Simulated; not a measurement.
**WN2: a single-point run**

The task is a single-point run on WN2. The structure is shown as the input types it.

Program: an electronic-structure code. Level of theory: density functional or hybrid calculation with the settings of its input, plane waves (as first typed). These are calculated values, not measurements.

### Step 1. Starting point

It takes space group P6_3/mmc (No. 194, hexagonal). The conventional cell has a = 2.916 Å, b = 2.916 Å, c = 7.747 Å, α = 90.00°, β = 90.00°, γ = 120.00°. Around W (site symmetry -6m2) lie 6 N at 2.09 Å. N (site symmetry 3m) has 1 N at 1.40 Å as nearest neighbours.

Structure file:

```cif
data_structure
_symmetry_space_group_name_H-M 'P 1'
_symmetry_Int_Tables_number 1
_cell_length_a 2.9160
_cell_length_b 2.9160
_cell_length_c 7.7467
_cell_angle_alpha 90.000
_cell_angle_beta 90.000
_cell_angle_gamma 120.000
_cell_volume 57.04
loop_
_atom_site_label
_atom_site_type_symbol
_atom_site_fract_x
_atom_site_fract_y
_atom_site_fract_z
_atom_site_occupancy
W1 W 0.33333 0.66667 0.75000 1
W2 W 0.66667 0.33333 0.25000 1
N1 N 0.00000 0.00000 0.90951 1
N2 N 0.00000 0.00000 0.09049 1
N3 N 0.00000 0.00000 0.40951 1
N4 N 0.00000 0.00000 0.59049 1
```

### Step 2. Input and run

input.yaml reads:

```yaml
crystal:
  lattice:
    - [2.9159708062, 0.0, 0.0]
    - [-1.4579854031, 2.5253047948, 0.0]
    - [0.0, 0.0, 7.7467071269]
  atoms:
    - { symbol: W, position: [0.3333333333, 0.6666666667, 0.75] }
    - { symbol: W, position: [0.6666666667, 0.3333333333, 0.25] }
    - { symbol: "N", position: [0.0, 0.0, 0.909512655] }
    - { symbol: "N", position: [0.0, 0.0, 0.090487345] }
    - { symbol: "N", position: [0.0, 0.0, 0.409512655] }
    - { symbol: "N", position: [0.0, 0.0, 0.590487345] }
kpoints:
  mp_grid: { grid: [6, 6, 2] }
hamiltonian:
  xc: hse06
scf:
  occupations: { method: fixed }
  n_extra_bands: 5
  exx: { max_outer_iter: 2 }
output:
  forces: true
  stress: true
  eigenvalues: true
```

The run is started by

```sh
> dft run input.yaml --threads 4 --pin off --max-ram 4608MiB --backend cpu --events-out ev --progress --plain --runs-dir out
```

**Question.** How will this run end, and is anything wrong with its input?

The run converged and reported no error, with warnings (stress exchange threshold loose, stress scf threshold loose). Its log warns: «output.stress: scf.convergence.dr2_threshold = 1e-7 eV (the SCF's general default) is looser than the 6e-10 eV advised for a printed stress (1e-10 eV for each atom of the ...»

The suspect setting: scf.exx.max_outer_iter is 2. What could go wrong: too low a cap on iterations. It still converged here, which does not make the setting sound.

To check: delete scf.exx.max_outer_iter (the default then holds).

Time and hardware: two timed runs behind this (inputs of 6 atoms) needed 32 s of wall time each, on 4 threads of Intel Xeon at 2.5 GHz (Skylake/Cascade Lake). Of these: HSE06 single point, 32 s. The hosts were shared with other jobs. The program was a development build.
